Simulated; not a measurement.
## Rh: estimating a missing relative

Level of theory: DFT PBEsol, scalar-relativistic, plane waves, PAW. Settings: 420 eV cutoff, 18×18×6 k-mesh, Gaussian smearing of 0.10 eV, no spin polarisation.

The relaxed crystal:

Space group P6_3/mmc (No. 194). a = 2.675 Å, b = 2.675 Å, c = 8.727 Å, α = 90.00°, β = 90.00°, γ = 120.00°
```csv
atom,site,symmetry,x,y,z
Rh,2a,-3m.,0.0000,0.0000,0.0000
Rh,2c,-6m2,0.3333,0.6667,0.2500
```

The Rh site (4 of 4 atoms in the primitive cell) was filled with other elements, and cell and atoms were relaxed; all kept the space group, which the relaxation cannot lower (axis ratios that it leaves free still change). L is the cube root of the primitive cell's volume, r the tabulated covalent radius (Cordero; sp³ for C, low spin for Mn, Fe and Co). The settings named are the parent's; mesh and smearing follow each cell, and collinear spin was used with Co only.

Spin-orbit coupling is left out, which matters for the bands and energies of heavy elements.

```json
{"element": "Co", "r (Å)": "1.26", "V (Å³/atom)": "10.40", "L (Å)": "3.465", "gap (eV)": "metal", "ΔH_f (eV/atom)": "0.006"}
{"element": "Pd", "r (Å)": "1.39", "V (Å³/atom)": "14.58", "L (Å)": "3.878", "gap (eV)": "metal", "ΔH_f (eV/atom)": "0.020"}
{"element": "Rh", "r (Å)": "1.42", "V (Å³/atom)": "13.52", "L (Å)": "3.782", "gap (eV)": "metal", "ΔH_f (eV/atom)": "0.020"}
{"element": "Ru", "r (Å)": "1.46", "V (Å³/atom)": "13.37", "L (Å)": "3.767", "gap (eV)": "metal", "ΔH_f (eV/atom)": "0.085"}
```

Energies of formation count from the elements' standard states in the same functional (gases as molecules, bromine and mercury as crystals, carbon as graphite, phosphorus as black phosphorus), at zero temperature and without zero-point motion.

Q: Estimate the volume per atom with Ir (r = 1.41 Å) from a straight line of L against r. How good is the estimate?

A: Least squares gives L = 1.358 + 1.711 r (Å), with an rms miss of 0.087 Å, so L = 3.770 Å and V = L³/4 = 13.39 Å³/atom. The calculation gives 14.08 Å³/atom: the estimate is off by -4.8 % (0.063 Å in L), no more than the line's rms miss. One radius scale is a crude guide here: covalent radii are averages over molecular and coordination compounds and ignore charge transfer, moments and the kind of bonding, which can differ among these elements. Ir shares its group with Co, Rh, so it has as many valence electrons, though the shells beneath differ.

Q: And its gap and formation energy?

A: Ir is a metal, with ΔH_f = 0.038 eV/atom, within the range of this series. A positive value puts it above the separated elements.

Cost: 10 of the runs behind this took 1.6 s to 3.9 min of wall time each (median 48 s), on 1 to 4 threads of Arm Neoverse V2 or Intel Xeon Platinum 8259CL (Skylake/Cascade Lake), where recorded. Launch command of the longest: `dft run input.yaml --threads 1 --pin off --max-ram 2560MiB --backend cpu --events-out ev --progress --plain --runs-dir out`. Some hosts were shared, and the program was a development build.
